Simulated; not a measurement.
## ZrGeSe: do energies and stresses tell the same story?

All numbers below come from DFT PBE, scalar-relativistic, plane waves, PAW.

Cutoff 420 eV; k points 10×10×6 on the computed 6-atom cell (Γ-centred); Gaussian smearing, width 0.10 eV; no spin polarisation.

Relaxed cell: P4/nmm, a = 3.730 Å, b = 3.730 Å, c = 8.390 Å, α = 90.00°, β = 90.00°, γ = 90.00°, 6 atoms in the primitive cell. Whether it is the stable form of this composition wasn't checked.

Energies at zero smearing and pressures from the stress tensor, at volumes with shape and atoms relaxed:
```csv
V (Å³/atom),E − E(first) (meV/atom),P (GPa)
17.123,0.00,17.85
17.707,-54.45,12.20
18.290,-89.94,7.43
18.874,-109.43,3.40
19.458,-115.42,-0.01
20.041,-110.21,-2.79
20.625,-96.72,-4.36
```

Q: Check P = −dE/dV between neighbouring volumes, and get the bulk modulus from the pressures alone.

A: With 1 eV/Å³ = 160.2 GPa:
```csv
middle V (Å³/atom),−ΔE/ΔV (GPa),mean P (GPa)
17.415,14.944,15.026
17.998,9.743,9.815
18.582,5.348,5.413
19.166,1.646,1.696
19.750,-1.431,-1.399
20.333,-3.704,-3.576
```

The two differ by 0.13 GPa at most. The mean of two end pressures misses the average over a step by about ΔV² P″/12, up to 0.11 GPa here; with that taken off 0.05 GPa remains, from the smearing term (the stress is the derivative of the free energy), the finite cutoff, the mesh or the relaxation's tolerance. Around V = 19.458 Å³/atom, the two neighbours give B = −V ΔP/ΔV = 19.458 × 6.19 / 1.167 = 103.2 GPa, against B0 = 99.4 GPa from the Birch–Murnaghan fit of the energies.

Cost: 8 runs of about 23 core-minutes in all, on Arm Neoverse V1 (shared hosts).